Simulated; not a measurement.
The calculation used DFT PBE, scalar-relativistic, plane waves, PAW. Cutoff 420 eV, Γ-centred meshes of about 0.25 Å⁻¹ or finer for metals and 0.3 Å⁻¹ for insulators (2π included), Gaussian smearing. No spin polarisation.

Relaxed structures of BeSe, with energies over the first row. Coordination counts Se atoms around Be (those within 1.25 times the shortest such distance or 1.15 times the sum of covalent radii, 1.27 where that leaves under three).

```json
{"#": "1", "form": "wurtzite type, P6_3mc", "sites": "Be 2b; Se 2b", "V (Å³/atom)": "17.4", "coordination": "Be 4", "ΔE (meV/atom)": "0"}
{"#": "2", "form": "Pnma", "sites": "Be 4c; Se 4c", "V (Å³/atom)": "19.1", "coordination": "Be 4", "ΔE (meV/atom)": "97"}
```

A further structure, relaxed alike:

```cif
data_structure
_symmetry_space_group_name_H-M 'F-43m'
_symmetry_Int_Tables_number 216
_cell_length_a 5.1788
_cell_length_b 5.1788
_cell_length_c 5.1788
_cell_angle_alpha 90.000
_cell_angle_beta 90.000
_cell_angle_gamma 90.000
_cell_volume 138.89
loop_
_atom_site_label
_atom_site_type_symbol
_atom_site_symmetry_multiplicity
_atom_site_Wyckoff_symbol
_atom_site_fract_x
_atom_site_fract_y
_atom_site_fract_z
_atom_site_occupancy
Be1 Be 4 b 0.50000 0.00000 0.00000 1
Se1 Se 4 d 0.25000 0.25000 0.75000 1
```

Task: Where does it fall in the ranking, and at what energy?

Result: It is the lowest, 7 meV/atom below row 1, with space group F-43m (No. 216) and 17.4 Å³/atom; it is of the zinc blende type. Counting Se atoms around Be, this cell and row 1 both have Be 4. Be is surrounded by 4 Se at 2.24 Å; around Se lie 4 Be at 2.24 Å.

With atoms moved at random, row 1 and the further cell came back. Row 2 had no clear such test and can be a saddle point. The further cell has the structure into which a cell as deposited in COD relaxes. Some structure types and database cells were kept out of the candidates from the start, so a known form may be missing.

Wall times, where recorded: PBE cell relaxation (5 runs, 2 to 8 atoms), 3.1 s to 2 min each on one thread; PBE phonon run, 85 s on 3 threads. They ran on Intel Xeon Platinum 8259CL (Skylake/Cascade Lake). Launch command of the longest: `dft run input.yaml --threads 1 --pin off --max-ram 2560MiB --backend cpu --events-out ev --progress --plain --runs-dir out`. The times give a sense of scale, and aren't a controlled comparison. The hosts were shared with other jobs. The program was a development build.
